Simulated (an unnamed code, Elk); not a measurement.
Density of states of Ga

```yaml
crystal:
  lattice:
    - [-1.40400, 1.40400, 2.22900]
    - [1.40400, -1.40400, 2.22900]
    - [1.40400, 1.40400, -2.22900]
  atoms:
    - { symbol: Ga, position: [0.00000, 0.00000, 0.00000] }
```

The cell is COD entry 9012723, as deposited and not checked against the literature; nothing was relaxed.

Computed with DFT, PBE, all-electron APW+lo, Dirac cores, scalar-relativistic bands (Elk 11.2.3 with local patches).

The runs use a Γ-centred 16×16×16 k mesh, Fermi–Dirac smearing of 0.0544 eV, R·Kmax = 8 on the mean sphere radius, lmax = 10, no spin polarisation; the unnamed code's LAPW agrees with Elk's plain run of this crystal in finding no gap (where the two part, Elk's levels and gaps are left out).

Which of the resolved shells contributes most within 0.3 eV of the Fermi level?

Ga p, with 33 % of all states there; Ga s follows with 19 %.

Tabulate the density of states.

States per eV and cell, averaged over 0.4 eV, from -11.7 to 6.6 eV, with energies (bin centres) from the Fermi level; empty bins are left out. The partial columns, the largest 4 alone, are parts inside the muffin-tin spheres by angular momentum, or the part between the spheres (interstitial), summed over atoms of an element.
```tsv
E (eV)	total	interstitial	Ga p	Ga s	Ga d
-11.6	0.02	0.01	0.00	0.01	0.00
-11.2	0.06	0.03	0.00	0.03	0.00
-10.8	0.10	0.04	0.00	0.05	0.00
-10.4	0.12	0.05	0.01	0.06	0.00
-10.1	0.14	0.06	0.01	0.07	0.00
-9.7	0.15	0.07	0.01	0.07	0.00
-9.3	0.17	0.07	0.01	0.08	0.00
-8.9	0.18	0.08	0.02	0.08	0.00
-8.5	0.20	0.09	0.02	0.09	0.00
-8.1	0.21	0.09	0.02	0.09	0.00
-7.7	0.22	0.10	0.03	0.09	0.00
-7.4	0.23	0.10	0.03	0.10	0.00
-7.0	0.24	0.10	0.03	0.10	0.01
-6.6	0.25	0.11	0.04	0.10	0.01
-6.2	0.27	0.11	0.04	0.11	0.01
-5.8	0.29	0.12	0.05	0.12	0.01
-5.4	0.32	0.13	0.05	0.13	0.01
-5.0	0.33	0.13	0.05	0.14	0.01
-4.7	0.31	0.12	0.05	0.13	0.01
-4.3	0.29	0.11	0.05	0.12	0.01
-3.9	0.28	0.11	0.05	0.11	0.01
-3.5	0.31	0.12	0.06	0.11	0.01
-3.1	0.32	0.13	0.08	0.10	0.01
-2.7	0.32	0.14	0.09	0.08	0.01
-2.3	0.33	0.14	0.10	0.07	0.01
-2.0	0.33	0.15	0.11	0.06	0.01
-1.6	0.33	0.15	0.11	0.05	0.01
-1.2	0.38	0.17	0.13	0.06	0.02
-0.8	0.43	0.18	0.14	0.08	0.02
-0.4	0.41	0.17	0.13	0.09	0.02
0.0	0.36	0.15	0.12	0.07	0.02
0.4	0.35	0.15	0.12	0.06	0.02
0.7	0.39	0.17	0.13	0.06	0.02
1.1	0.42	0.18	0.15	0.06	0.02
1.5	0.41	0.18	0.15	0.06	0.03
1.9	0.41	0.18	0.15	0.06	0.03
2.3	0.43	0.18	0.16	0.06	0.03
2.7	0.44	0.19	0.17	0.05	0.03
3.1	0.45	0.19	0.17	0.05	0.03
3.4	0.47	0.20	0.18	0.05	0.03
3.8	0.48	0.20	0.19	0.04	0.04
4.2	0.50	0.21	0.20	0.04	0.04
4.6	0.54	0.23	0.22	0.04	0.04
5.0	0.55	0.23	0.24	0.04	0.04
5.4	0.54	0.22	0.23	0.04	0.04
5.8	0.53	0.22	0.23	0.03	0.04
6.1	0.53	0.21	0.24	0.03	0.04
6.5	0.53	0.21	0.24	0.03	0.04
```

Wall time of the runs: unnamed code, 18 s on one thread of AMD EPYC 7B13 (Zen 3). The unnamed code was a development build.
